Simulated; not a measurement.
# O-17 NMR of the central transition in AlH3O3

Cell: a Materials Project structure (computed, not necessarily an observed phase) whose atoms were relaxed with PBE, the cell held.

Space group Pnma (No. 62); a = 5.0192, b = 7.0484, c = 5.0339 Å.

| site | Wyckoff | site symmetry | x | y | z |
| --- | --- | --- | --- | --- | --- |
| Al | 4a | -1 | 0.0000 | 0.5000 | 0.0000 |
| H5 | 4c | .m. | 0.2786 | 0.2500 | 0.2833 |
| H9 | 4b | -1 | 0.0000 | 0.0000 | 0.5000 |
| H13 | 4c | .m. | 0.3484 | 0.2500 | 0.8527 |
| O17 | 4c | .m. | 0.4512 | 0.2500 | 0.3765 |
| O21 | 8d | 1 | 0.3383 | 0.0734 | 0.8484 |

One atom of each set is listed.

The numbers come from a DFT calculation (PBE, plane waves and PAW, scalar-relativistic, 420 eV cutoff, Γ-centred 5×4×5 k-points, Fermi–Dirac smearing 0.02 eV).

O-17 has I = 5/2 and Q = -25.58 mb (Pyykkö 2018); at 21.1 T its Larmor frequency is ν₀ = 121.8 MHz. Only the quadrupole interaction is simulated: positions count from each site's isotropic chemical shift, and J coupling is left out, as are shift anisotropy and dipolar coupling, which fast spinning averages.

Task: What does the O-17 spectrum (fast magic-angle spinning) show for each site?

Result: 

```
site                                        first shell  C_Q (MHz)     η  P_Q (MHz)  δ_QIS (ppm)  breadth (kHz)
 O17  1 H at 0.99 Å, 2 Al at 1.88 Å; also 1 H at 1.83 Å      -6.18  0.84       6.86        -19.0           5.23
 O21            2 H at 1.23–1.25 Å, 2 Al at 1.93–2.00 Å      -1.41  0.50       1.47       -0.874          0.247
```

δ_QIS = −(ν_Q²/30ν₀²)[I(I+1) − 3/4](1 + η²/3) × 10⁶ ppm with ν_Q = 3|C_Q|/[2I(2I−1)]; it falls as 1/B₀² in ppm, and the breadth as 1/B₀ in kHz.

The relaxation (4 steps) took 68 s of wall time (68 s of CPU time) and 0.6 GiB at its peak, on 1 thread of Arm Neoverse V2 (aarch64; 8 cores open to the job, memory cap 2.5 GiB, no GPU), a shared host with a load of 0.5 a core.
